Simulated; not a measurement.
Property card for MnNi3

Method: DFT PBEsol, scalar-relativistic, plane waves, PAW.

Plane waves to 420 eV, a k mesh through Γ of 12×12×12 on the computed 4-atom cell and Gaussian smearing (0.10 eV); collinear spin from starting moments 3.27 0.59 0.59 0.59 μB.

The structure is relaxed at this level of theory with its symmetry kept. Whether it is the stable form of this composition wasn't checked.

```yaml
crystal:
  lattice:
    - [3.50446, 0.00000, 0.00000]
    - [0.00000, 3.50446, 0.00000]
    - [0.00000, 0.00000, 3.50446]
  atoms:
    - { symbol: Mn, position: [0.00000, 0.00000, 0.00000] }
    - { symbol: Ni, position: [0.00000, 0.50000, 0.50000] }
    - { symbol: Ni, position: [0.50000, 0.00000, 0.50000] }
    - { symbol: Ni, position: [0.50000, 0.50000, 0.00000] }
```

```
Space group                                                       : Pm-3m (No. 221)
Volume per atom                                                   : 10.76 Å³
Formation energy from the elements' standard states (uncorrected) : -0.068 eV/atom
Kohn–Sham band gap                                                : none (metal)
Density of states at the Fermi level                              : 3.88 states/eV per cell
Löwdin character within 0.5 eV of the Fermi level                 : Ni 3d 70 %, Mn 3d 23 %
Bulk modulus                                                      : 206 GPa
Its pressure derivative                                           : 4.9
Bader charges (e)                                                 : Mn (1 in the cell) 0.56, Ni (3 in the cell) -0.19
Total moment                                                      : 4.58 μB per cell
Site moments (μB; atoms counted from 1 over the whole cell)       : Mn (atom 1) 2.97, Ni (atom 2) 0.54, Ni (atom 3) 0.54, Ni (atom 4) 0.54
```

Only this magnetic start was tried.

Cost: 8 of the runs behind this took 17 to 98 s of wall time each (median 40 s), on 1 to 8 threads of Arm Neoverse V1 (where recorded). Among them: PBEsol single point (4 runs), 36 to 41 s each on one thread; PBEsol cell relaxation, 98 s on one thread. Launch command of the longest: `dft run input.yaml --threads 1 --pin off --max-ram 2560MiB --backend cpu --events-out ev --progress --plain --runs-dir out`. This isn't a like-for-like benchmark. Some hosts were shared, and the program was a development build.
